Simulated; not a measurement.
# WN2: Wannier functions and tight-binding models, part 3 of 3

Aim: build maximally localised Wannier functions for WN2 from several sets of trial orbitals, and check spreads and centres, and how well the models interpolate the bands. The runs, in order: PBE, anion s p, 4×4×4; PBE, metal d and anion p, disentangled, 6×6×6; HSE06, anion s p, 6×6×6; HSE06, metal d, 6×6×6 (level, trial orbitals, Wannier mesh).

unnamed code; plane waves, PAW; no spin polarisation; no spin-orbit coupling unless a run is so named. The steps go on from the part before.

## Step 5: HSE06, metal d, 6×6×6

input.yaml reads:

```yaml
crystal:
  lattice:
    - [1.5021475338, 0.867265283, 4.7386986538]
    - [-1.5021475338, 0.867265283, 4.7386986538]
    - [0.0, -1.734530566, 4.7386986537]
  atoms:
    - { symbol: W, position: [0.0, 0.0, 0.0] }
    - { symbol: "N", position: [0.2610900825, 0.2610900825, 0.2610900825] }
    - { symbol: "N", position: [0.7389099175, 0.7389099175, 0.7389099175] }
kpoints:
  mp_grid: { grid: [6, 6, 6] }
  band_path:
    path:
      - [0.0, 0.0, 0.0]
      - [0.5, 0.5, 0.5]
      - [0.8110030373, 0.1889969627, 0.5]
      - [0.5, -0.1889969627, 0.1889969627]
      - [0.5, 0.0, 0.0]
      - [0.3444984814, -0.3444984814, 0.0]
      - [0.6555015186, 0.0, 0.3444984814]
      - [0.5, 0.0, 0.5]
      - [-0.114583, 0.0, 0.114583]
    npoints: 1
hamiltonian:
  xc: hse06
scf:
  occupations: { method: fermi_dirac, width: 0.02 }
  n_extra_bands: 6
output:
  forces: false
  stress: false
  eigenvalues: true
  wannier:
    kmesh: [6, 6, 6]
    projections: [{ species: W, l: d, shell: 5 }]
    minimise: true
    write_hr: true
    conv_tol: 1.0e-08
    max_iter: 3000
```

On the command line:

```bash
dft run input.yaml --threads 4 --pin off --max-ram 3686MiB --backend cpu --events-out ev --progress --plain --runs-dir out
```

The log of the run:

```text
Warning: RAYON_NUM_THREADS=4 ignored (pool sized by the plan → 4); use --threads N
basis.fft_grid_basis auto: the FFT boxes are laid along the combinations [[1, 0, -1], [0, 1, -1], [0, 0, 1]] of the cell's own vectors, 3.004, 3.004 and 5.046 Å long. The dense box has 24×24×36 points. Along the cell's own vectors, as sized, it would have 36×36×36, 2.25 times as many. Of the 12 symmetry operations that the crystal satisfies within crystal.symmetry.tolerance (time reversal apart; of a slab, those that keep its plane) the dense box along the cell's own vectors carries 12, and the one as laid loses 8 of those. basis.fft_grid_basis: typed keeps the cell's own vectors: state it where this run's energies or levels are differenced outside the engine with another run's, or held beside a run that keeps those vectors.
scf.n_extra_bands = 6 over 12 filled bands (N_el = 24.0): the run solves 18 bands
Engine: dft, aarch64-unknown-linux-gnu
Pseudopotentials: kind: paw
Pseudopotential: W, paw, valence charge 14, recommended cutoff 420 eV (normal), W.paw
Pseudopotential: N, paw, valence charge 5, recommended cutoff 420 eV (normal), N.paw
Functional definition: HSE06
  parameter a = 0.25
  parameter omega = 0.11/bohr
  exchange = pbe_x - a*pbe_x_sr(omega) + a*exact_x_sr(omega)
  correlation = pbe_c
Crystal: 3 atoms, lattice volume = 37.040 Å³
Basis set: ecut = 420 eV, 693 PW (Γ), FFT grids on a1−a3, a2−a3, a3
Bands: 18, of which v1, the nominal top of the filled ones, is band 12 counted from 1 (11 counted from 0)
Symmetry: 12 space group operations
Space group: R-3m (ITA 166), of the structure as read, at distance tolerance 3.3e-5 Å
k-points: 32 of 216
Non-local potential: W, projectors of the file, l = 0: 3, l = 1: 2, l = 2: 2, l = 3: 1
Non-local potential: N, projectors of the file, l = 0: 2, l = 1: 2, l = 2: 1
PAW form: soft (Blöchl's): semilocal exchange-correlation on the pseudo side does not see the compensation charge
PAW frozen core: W, regenerated for the run's functional, and the local potential with it (the file was generated under x = pbe(κ = 0.804, μ = 0.2195149727645171), c = pbe(β = 0.06672455060314922))
PAW frozen core: N, regenerated for the run's functional, and the local potential with it (the file was generated under x = pbe(κ = 0.804, μ = 0.2195149727645171), c = pbe(β = 0.06672455060314922))
PAW one-centre angular grid: W, 590 points (default); XC on 64 Gauss nodes
PAW one-centre angular grid: N, 110 points (default); XC on 64 Gauss nodes
Initial density: superposition of atomic densities (neutral atoms: chi_scale 0, normalization atom), corrected by the library's trained network
Initial wavefunctions: pseudopotential atomic-orbital guess
Functional: x = pbe(κ = 0.804, μ = 0.2195149727645171), c = pbe(β = 0.06672455060314922), warm-up for x = pbe(κ = 0.804, μ = 0.2195149727645171) + 0.25 (exact − pbe) at short range (hse, ω = 0.20786987370883472 Å⁻¹), c = pbe(β = 0.06672455060314922); HSE06 as pw.x's `hse` composes it (authors' and Libxc's form: `xc: wpbeh`)
SCF iter   1: F=—  HF=-11152.384697 eV  |F-HF|=—  |Δ(HF+E_count)|=         —  Δρ=1.51e-2  dr2=1.33e-1  ethr=1.77e-3  ⟨swp⟩=7.7  Hψ=2383  notcnv=0
preconditioner: auto → none  [insulator: Δε(μ)=0.508 eV  Ē_g=11.900 eV  σ=0.020 eV  W_gap=1.00  n_scr=8 (ndim 8)  ℏωp=24.4 eV  f_vac=0.065  D(μ)=0.00/eV (n_scr^D=0)]
SCF iter   2: F=—  HF=-11152.402411 eV  |F-HF|=—  |Δ(HF+E_count)|=   1.77e-2  Δρ=2.55e-2  dr2=3.47e-1  ethr=5.53e-4  ⟨swp⟩=4.0  Hψ=1561  notcnv=0  defer=8  recentre
SCF iter   3: F=—  HF=-11152.359256 eV  |F-HF|=—  |Δ(HF+E_count)|=   4.32e-2  Δρ=5.93e-3  dr2=1.38e-2  ethr=5.53e-4  ⟨swp⟩=3.5  Hψ=1468  notcnv=0  defer=1
iter 4 solved again at ethr=7.70e-7 eV; its pass at ethr=5.74e-5 eV (dr2=1.85e-4 eV) is discarded
SCF iter   4: F=—  HF=-11152.356686 eV  |F-HF|=—  |Δ(HF+E_count)|=   2.57e-3  Δρ=1.12e-3  dr2=1.90e-4  ethr=7.70e-7  ⟨swp⟩=3.0  Hψ=2478  notcnv=0  defer=1
SCF iter   5: F=—  HF=-11152.356730 eV  |F-HF|=—  |Δ(HF+E_count)|=   4.36e-5  Δρ=2.26e-4  dr2=8.00e-6  ethr=7.70e-7  ⟨swp⟩=2.7  Hψ=1023  notcnv=0
SCF iter   6: F=-11152.356736 eV  HF=-11152.356736 eV  |F-HF|=6.11e-9  |Δ(HF+E_count)|=   5.94e-6  Δρ=4.67e-5  dr2=5.46e-7  ethr=3.33e-8  ⟨swp⟩=3.0  Hψ=1125  notcnv=0
SCF 1 stopped early in 6 iterations: F = -11152.356736 eV  dr2 = 5.46e-7
Initial density: handed on by an earlier stage of this run
Initial wavefunctions: those handed on with the density
Functional: x = pbe(κ = 0.804, μ = 0.2195149727645171) + 0.25 (exact − pbe) at short range (hse, ω = 0.20786987370883472 Å⁻¹), c = pbe(β = 0.06672455060314922); HSE06 as pw.x's `hse` composes it (authors' and Libxc's form: `xc: wpbeh`)
Exchange kernel: α = 0.2500, screened, ω = 0.2079 Å⁻¹, Wigner–Seitz truncation, v(0) = 1042.7276 eV·Å³, q-mesh 6×6×6, nearest image of the exchange supercell L = 18.03 Å, pair-density grid 18×18×32, without the augmentation charges, whose exchange is taken in its separable form by FFT convolution over the k-point mesh (the finest that the files' search goes to), smooth part of the exact exchange by density-matrix convolution
Frozen-core exchange: fock
SCF iter   1: F=—  HF=-11152.685046 eV  |F-HF|=—  |Δ(HF+E_count)|=         —  Δρ=1.58e-2  dr2=1.63e-1  ethr=2.28e-8  ⟨swp⟩=10.8  Hψ=3513  notcnv=0
preconditioner: auto → none  [insulator: Δε(μ)=1.112 eV  Ē_g=13.718 eV  σ=0.020 eV  W_gap=1.00  n_scr=8 (ndim 8)  ℏωp=24.4 eV  f_vac=0.061  D(μ)=0.00/eV (n_scr^D=0)]
SCF iter   2: F=—  HF=-11152.646263 eV  |F-HF|=—  |Δ(HF+E_count)|=   3.88e-2  Δρ=5.21e-3  dr2=1.39e-2  ethr=2.28e-8  ⟨swp⟩=5.0  Hψ=2562  notcnv=0
SCF iter   3: F=—  HF=-11152.654706 eV  |F-HF|=—  |Δ(HF+E_count)|=   8.44e-3  Δρ=2.85e-3  dr2=4.33e-3  ethr=2.28e-8  ⟨swp⟩=5.0  Hψ=2432  notcnv=0  defer=1
SCF iter   4: F=—  HF=-11152.653858 eV  |F-HF|=—  |Δ(HF+E_count)|=   8.48e-4  Δρ=6.25e-4  dr2=1.24e-4  ethr=2.28e-8  ⟨swp⟩=4.0  Hψ=1922  notcnv=0
SCF iter   5: F=—  HF=-11152.654224 eV  |F-HF|=—  |Δ(HF+E_count)|=   3.66e-4  Δρ=6.53e-4  dr2=2.27e-4  ethr=2.28e-8  ⟨swp⟩=4.0  Hψ=1684  notcnv=0
SCF iter   6: F=—  HF=-11152.654179 eV  |F-HF|=—  |Δ(HF+E_count)|=   4.50e-5  Δρ=1.89e-4  dr2=2.28e-5  ethr=2.28e-8  ⟨swp⟩=3.9  Hψ=1358  notcnv=0
SCF iter   7: F=-11152.654175 eV  HF=-11152.654175 eV  |F-HF|=1.47e-7  |Δ(HF+E_count)|=   4.13e-6  Δρ=1.73e-5  dr2=4.69e-6  ethr=2.28e-8  ⟨swp⟩=3.0  Hψ=1146  notcnv=0
SCF 2 stopped early in 7 iterations: F = -11152.654175 eV  dr2 = 4.69e-6
hybrid outer 1: dexx = +1.278e-2 eV, tail = 1.88e-5 eV
Exchange kernel: α = 0.2500, screened, ω = 0.2079 Å⁻¹, Wigner–Seitz truncation, v(0) = 1042.7276 eV·Å³, q-mesh 6×6×6, nearest image of the exchange supercell L = 18.03 Å, pair-density grid 18×18×32, without the augmentation charges, whose exchange is taken in its separable form by FFT convolution over the k-point mesh (the finest that the files' search goes to), smooth part of the exact exchange by density-matrix convolution
Frozen-core exchange: fock
SCF iter   1: F=—  HF=-11152.654049 eV  |F-HF|=—  |Δ(HF+E_count)|=         —  Δρ=1.25e-4  dr2=6.78e-6  ethr=3.93e-7  ⟨swp⟩=4.7  Hψ=1446  notcnv=0
preconditioner: auto → none  [insulator: Δε(μ)=0.874 eV  Ē_g=13.607 eV  σ=0.020 eV  W_gap=1.00  n_scr=8 (ndim 8)  ℏωp=24.4 eV  f_vac=0.061  D(μ)=0.00/eV (n_scr^D=0)]
iter 2 solved again at ethr=6.17e-10 eV; its pass at ethr=2.52e-8 eV (dr2=1.48e-7 eV) is discarded
SCF iter   2: F=—  HF=-11152.654048 eV  |F-HF|=—  |Δ(HF+E_count)|=   1.34e-6  Δρ=2.39e-5  dr2=2.83e-7  ethr=6.17e-10  ⟨swp⟩=3.0  Hψ=2169  notcnv=0
SCF iter   3: F=—  HF=-11152.654048 eV  |F-HF|=—  |Δ(HF+E_count)|=   5.28e-7  Δρ=1.47e-5  dr2=1.03e-7  ethr=6.17e-10  ⟨swp⟩=3.3  Hψ=1291  notcnv=0  defer=4
SCF iter   4: F=-11152.654048 eV  HF=-11152.654048 eV  |F-HF|=2.55e-10  |Δ(HF+E_count)|=   1.92e-8  Δρ=1.56e-6  dr2=1.04e-8  ethr=3.30e-10  ⟨swp⟩=2.5  Hψ=1006  notcnv=0
SCF 3 converged in 4 iterations: F = -11152.654048 eV  dr2 = 1.04e-8
hybrid outer 2: dexx = +6.453e-7 eV, tail = 2.57e-8 eV, Δε = 2.13e-3 eV (about 7.90e-5 eV left of the loop's levels)
NSCF: frozen V_eff on 9 k-points
NSCF: frozen V_eff on 35 k-points
the Wannier pass solved 35 of the 216 points of its mesh, and has the states at the others by symmetry: states obtained by the crystal's operations at points that were solved too leave a residual of 1.74e-13 eV (read by the count's bands and the next), within 8.33e-6 eV
NSCF: frozen V_eff on 35 k-points
the Wannier pass solved 35 of the 216 points of its mesh, and has the states at the others by symmetry: states obtained by the crystal's operations at points that were solved too leave a residual of 1.87e-13 eV (read by the count's bands and the next), within 8.33e-6 eV
hybrid SCF converged: 2 outer / 11 inner (+6 warm-up), last move |dexx| = 6.45e-7 eV, tail = 2.57e-8 eV
Stability not checked: this state was not tested for a lower state beside it, because the functional holds exact exchange (a hybrid, or Hartree-Fock), whose exchange loop this test does not read (fock_operator; see scf.lower_state_search)
Free energy (F): -11152.654048 eV
Frozen-core exchange: fock
Harris-Foulkes:  -11152.654048 eV  (|F-HF|=2.55e-10)
Internal energy: -11152.654048 eV  (E = F + TS)
E sigma→0 (E₀):  -11152.654048 eV
Fermi energy:    11.178557 eV
--- Per-component energies (eV) ---
  E_band       = -262.460449
  E_kinetic    = 706.680351
  E_local      = -1746.834668  (includes V_loc(G=0)·N_el)
  E_nonlocal   = 88.219073
  E_hartree    = 641.870796
  E_xc         = -308.017317
  E_vxc        = -309.748059  (∫ρ·V_xc dr)
  E_exx        = -66.761473  (= α·E_x^exact, valence–valence)
  E_paw        = -8825.568962  (= ΣΔE_a)
  E_vpaw       = -150.995662  (= ΣTr[D̂ρ^β])
  E_aug_tail   = 0.000103  (compensation charges beyond the density's cutoff)
  E_ewald      = -1639.274818
  E_core_change = -2.967132  (= ΣΔE_core)
  E_smearing   = -0.000000  (= −TS)
  E_closure    = 0.000000  (closes the sum)
  Σ components = -11152.654048   (vs F -11152.654048, Δ=0.00e0)
--- Band table (eV; the first three rows and the last of 32) ---
  k-point 0: bands = ["-68.3306", "-31.0991", "-30.8384", "-30.8384", "-7.5257", "-3.3915", "3.7123", "4.0363", "4.0363", "10.4982", "10.5836", "10.5836", "11.6138", "11.6138", "15.4445", "19.6889", "20.2376", "20.2376"]
  k-point 1: bands = ["-68.3188", "-31.0658", "-31.0428", "-30.8837", "-6.8342", "-3.9742", "4.0914", "4.5466", "4.6342", "7.9841", "9.0423", "10.7192", "12.9182", "13.4016", "15.5099", "18.7563", "19.9346", "21.0591"]
  k-point 2: bands = ["-68.2951", "-31.4369", "-30.9960", "-30.9728", "-5.7897", "-4.3558", "3.9073", "5.2355", "5.9146", "6.5862", "8.6238", "9.9435", "13.2682", "14.3235", "15.3289", "18.8634", "19.9770", "23.2614"]
  k-point 31: bands = ["-68.3306", "-31.1000", "-30.8386", "-30.8386", "-7.3472", "-3.8221", "4.0633", "4.0633", "5.0379", "8.5430", "10.4873", "10.4873", "11.6410", "11.6410", "15.5192", "20.2804", "20.2804", "21.6700"]
Wannier search: line search 1 of at most 3000: gauge-dependent spread (as the search counts it) 0.6640315 Å², largest recent change 4.3e-2 Å² and fall left 5.0e-5 Å² against conv_tol 1.0e-8 Å², 0 stops escaped
WARN: <dir> a band of the set crosses the run's gap, since the projections lie in filled bands at some points and in empty ones at others. For the bands on one side, type output.wannier.disentanglement.window
```

It took 3.4 min on 4 threads of Arm Neoverse V1, shared host; peak memory 1.4 GiB.

wannier.win, as written (k points left out):

```
! dft wannier90 interface
! projections by site (counted from 0) and shell: 0 5D
! states of the run's bands (counted from 1): combinations of 7-17
! their least projectability: 0.2374
num_bands = 5
num_wann  = 5
num_iter  = 2000
conv_tol = 1e-8
conv_window = 5
guiding_centres = true
write_hr = true

begin unit_cell_cart
Ang
  1.502147533798301  0.867265282909915  4.7386986537833335
  -1.502147533798301  0.867265282909915  4.7386986537833335
  0.0  -1.7345305660930281  4.7386986537333335
end unit_cell_cart

begin atoms_frac
W  0.0  0.0  0.0
N  0.2610900825  0.2610900825  0.2610900825
N  0.7389099175  0.7389099175  0.7389099175
end atoms_frac

mp_grid = 6 6 6
```

wannier.win names the bands that the functions span: combinations of 7-17 (counted from 1; 12 are filled). Combinations are drawn from entangled bands, so such a model needn't follow any one band.

The head of wannier.spreads.toml:

```toml
omega_i_ang2 = 13.568492481827818
omega_d_ang2 = 0.0000000000001160340179559131
omega_od_ang2 = 0.6346758537502575
omega_total_ang2 = 14.20316833557819
least_projectability = 0.23742314595257302
b_vectors_match_mmn = true
n_iter = 51
converged = true
rejected_fitted_steps = 1
```

The functions (centres in Å, on-site energies from the top of the filled bands):

```tsv
n	x	y	z	spread (Å²)	on-site (eV)	nearest atoms	distance (Å)
1	0.000	0.000	0.000	2.538	-0.847	W1	0.00
2	0.000	0.000	0.000	2.323	-1.955	W1	0.00
3	0.000	0.000	0.000	2.323	-1.956	W1	0.00
4	0.000	0.000	0.000	3.509	-0.697	W1	0.00
5	0.000	0.000	0.000	3.510	-0.696	W1	0.00
```

The largest hoppings ⟨m, 0|H|n, R⟩, one of each Hermitian pair (signs follow the phases of the functions):

```tsv
m	n	R	distance (Å)	t (eV)
5	5	1 -1 0	3.00	-2.121
4	4	0 1 -1	3.00	-2.086
2	2	1 -1 0	3.00	1.583
4	3	1 -1 0	3.00	1.270
3	4	1 -1 0	3.00	1.270
4	5	1 0 -1	3.00	-1.162
5	4	1 0 -1	3.00	-1.162
4	4	1 0 -1	3.00	-1.127
5	2	0 1 -1	3.00	1.105
2	5	0 1 -1	3.00	1.105
5	5	1 0 -1	3.00	-1.052
3	3	0 1 -1	3.00	1.036
2	3	1 0 -1	3.00	1.022
3	2	1 0 -1	3.00	1.022
```

The least projectability is 0.24: some state is hardly reached by the trial orbitals.

## Step 6: Comparison

```tsv
run	functions	total spread (Å²)	invariant part (Å²)	mean spread (Å²)	largest miss of a band (eV)	time
PBE, anion s p, 4×4×4	8	10.436	8.734	1.305	0.48	1.6 s
PBE, metal d and anion p, disentangled, 6×6×6	11	13.497	12.791	1.227	0.16	3.4 s
HSE06, anion s p, 6×6×6	8	11.181	9.451	1.398	not checked	2 min
HSE06, metal d, 6×6×6	5	14.203	13.568	2.841	not checked	3.4 min
```

## Step 7: What came out

The summary covers parts 1 to 3.

| quantity | value |
| --- | --- |
| total spread, PBE, anion s p, 4×4×4 | 10.44 Å² over 8 functions |
| total spread, PBE, metal d and anion p, disentangled, 6×6×6 | 13.50 Å² over 11 functions |
| total spread, HSE06, anion s p, 6×6×6 | 11.18 Å² over 8 functions |
| total spread, HSE06, metal d, 6×6×6 | 14.20 Å² over 5 functions |
| centres of the first set | 0.47 to 0.55 Å from the nearest atom |

What this shows: With PBE, anion s p, 4×4×4 the 8 functions move off the atoms, with a mean spread of 1.30 Å²; 84 % of the total is gauge invariant. The disentangled models miss some band by up to 0.2 eV, which may lie outside their frozen windows.
